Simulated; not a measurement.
Starting structure of a cell relaxation (symmetry kept):

```xyz
6
Lattice="3.0193 -3.0569 0.0000 3.0193 3.0569 0.0000 0.0000 0.0000 4.1449" Properties=species:S:1:pos:R:3 pbc="T T T"
Rb    0.0000    0.0000    0.0000
B     3.0193    0.0000    2.0725
H     3.7296   -0.7130    2.7785
H     2.3090    0.7130    2.7785
H     2.3090   -0.7130    1.3664
H     3.7296    0.7130    1.3664
```

All numbers below come from an electronic-structure code, DFT PBEsol, scalar-relativistic, plane waves, PAW.

Settings: cutoff 420 eV, Γ-centred mesh 6×6×6 on the computed 6-atom cell, Gaussian smearing of 0.02 eV; no spin polarisation.

What does it relax to?

The volume increases by 0.11 Å³/atom to 12.86 Å³/atom, and the energy changes by under 0.1 meV/atom. Final structure:
```
Rb B H
1.0
     3.04383   -3.05162    0.00000
     3.04383    3.05162    0.00000
     0.00000    0.00000    4.15297
Rb B H
1 1 4
Direct
  0.00000 0.00000 0.00000
  0.50000 0.50000 0.50000
  0.73371 0.50019 0.66996
  0.26629 0.49981 0.66996
  0.49981 0.26629 0.33004
  0.50019 0.73371 0.33004
```

Cost: 1 run of about 0.24 core-minutes, on Intel Xeon 6975P-C (Granite Rapids) (shared hosts).